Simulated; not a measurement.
ZrO2:

```
CELL_PARAMETERS angstrom
5.14870 0.00000 0.00000
0.00000 5.20230 0.00000
-0.84776 0.00000 5.25516
ATOMIC_POSITIONS crystal
Zr 0.27620 0.46030 0.70900
Zr 0.72380 0.96030 0.79100
Zr 0.72380 0.53970 0.29100
Zr 0.27620 0.03970 0.20900
O 0.06940 0.16850 0.84630
O 0.93060 0.66850 0.65370
O 0.93060 0.83150 0.15370
O 0.06940 0.33150 0.34630
O 0.44900 0.74410 0.97920
O 0.55100 0.24410 0.52080
O 0.55100 0.25590 0.02080
O 0.44900 0.75590 0.47920
```

Base run:

* Program: an electronic-structure code
* Functional: PBE
* Potentials or basis: built-in PAW polarizable
* Cutoff: 420 eV (not typed: the program's choice for these potentials)
* k mesh: 5 × 5 × 5
* Occupations: fermi-dirac, width 0.05 eV
* Spin: no spin polarisation

Its results: band gap on the k mesh 3.69 eV, indirect (least direct gap 3.75 eV); pressure 4.9 GPa; largest force 0.139 eV/Å.

**Question.** The run is repeated on the same cell with these changes: potentials or basis from built-in PAW polarizable to built-in PAW; cutoff from 420 eV (not typed: the program's choice for these potentials) to 250 eV. What comes out?

**Answer.** Band gap on the k mesh 3.69 eV, indirect (least direct gap 3.72 eV); pressure 0.8 GPa; largest force 0.304 eV/Å.

Caveats: odd divisions of the mesh miss points on the zone boundary, where band edges often lie, so the gap on the mesh can be too wide (some runs); the pressure holds a Pulay correction of +75.4 GPa for the finite cutoff (some runs); the cutoff lies under the one recommended for these potentials (some runs).

Wall-clock times with 12 atoms in the input: PBE single point, 4.3 s; PBE band structure, 32 s. They ran on 2 threads of Arm Neoverse V2. Launch command: `dft run input.yaml --threads 2 --pin off --max-ram 5120MiB --backend cpu --events-out ev --progress --plain --runs-dir out`. Each time covers all that its run computed. The hosts were shared, so the times are rough. The program was a development build.
